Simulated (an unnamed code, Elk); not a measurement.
Bands of Pb

```yaml
crystal:
  lattice:
    - [0.00000, 2.49475, 2.49475]
    - [2.49475, 0.00000, 2.49475]
    - [2.49475, 2.49475, 0.00000]
  atoms:
    - { symbol: Pb, position: [0.00000, 0.00000, 0.00000] }
```

The cell is the one relaxed in the Materials Project (mp-20483), not relaxed further here; entries there can be hypothetical.

Spin–orbit coupling is left out, though it moves levels of the heavy atoms by tenths of an eV or more.

Level of theory: DFT, PBE, all-electron APW+lo, Dirac cores, scalar-relativistic bands (Elk 11.2.3 with local patches).

Numerical set-up: a Γ-centred 11×11×11 k mesh, Fermi–Dirac smearing of 0.0816 eV, R·Kmax = 8 on the mean sphere radius, lmax = 10, no spin polarisation; the unnamed code's LAPW agrees with Elk's plain run of this crystal in finding no gap (where the two part, Elk's levels and gaps are left out).

Points in fractions of the reciprocal vectors of this cell: Γ (0, 0, 0), X (0.5, 0, 0.5), U (0.625, 0.25, 0.625), K (0.375, 0.375, 0.75), L (0.5, 0.5, 0.5), W (0.5, 0.25, 0.75). The path joins them by straight lines in the order Γ–X–U–K–Γ–L–W–X; legs that retrace an earlier one aren't tabulated. Energies are in eV from the Fermi level.

Q: Is there a gap?

A: none: bands cross the Fermi level, a metal.

Q: List the levels between -14 and 8 eV at the symmetry points.

A: 
Γ: -11.64, 7.22 (×3)
X: -6.79, -3.23, 1.98 (×2), 5.28, 6.53
U: -6.87, -2.26, -1.23, 2.89, 6.38
K: -6.87, -2.26, -1.23, 2.89, 6.38
L: -8.15, -4.14, 5.43 (×2)
W: -6.69, -1.37 (×2), 0.24

Wall times: unnamed code, 8.9 s on one thread of Arm Neoverse V1. The hosts were shared with other jobs. The unnamed code was a development build.
